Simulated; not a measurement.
Slab: WSeS, a slab with vacuum.

```
CELL_PARAMETERS angstrom
3.24783 0.00000 0.00000
-1.62392 2.81270 0.00000
0.00000 0.00000 22.77338
ATOMIC_POSITIONS crystal
W 0.33333 0.66667 0.45132
W 0.00000 0.00000 0.15055
Se 0.00000 0.00000 0.37720
Se 0.00000 0.00000 0.52538
S 0.33333 0.66667 0.21810
S 0.33333 0.66667 0.08305
```

Base run:

```yaml
Program: an electronic-structure code
Functional: LDA
Potentials_or_basis: built-in PAW
Cutoff: "420 eV (not typed: the program's choice for these potentials)"
k_mesh: 9 × 9 × 2
Occupations: fermi-dirac, width 0.05 eV
Spin: no spin polarisation
```

Its results: band gap on the k mesh 0.79 eV, direct; largest force 0.398 eV/Å.

**Question.** The run is repeated on the same cell with these changes: functional from LDA to PBEsol; spin from no spin polarisation to spin-orbit coupling, no magnetisation; potential files from those of the base run to others of the same set. What comes out?

**Answer.** Band gap on the k mesh 0.54 eV, direct; largest force 0.127 eV/Å.

Several settings changed at once, so the effect can't be laid on one alone.

Caveats: the PAW data sets come from PBE, with cores solved anew for the run's functional, which leaves a small shift of forces and pressure; spin-orbit coupling is left out, which moves the levels of the heavy elements (some runs).

Wall time of the runs with 6 atoms in the input: LDA band structure, 72 s on 2 threads of AMD EPYC 7R13 (Zen 3); PBEsol band structure with spin-orbit coupling, 5.1 min on 2 threads of AMD EPYC 7R43 (Zen 3). Each time covers all that its run computed. The hosts were shared, and the program was a development build.
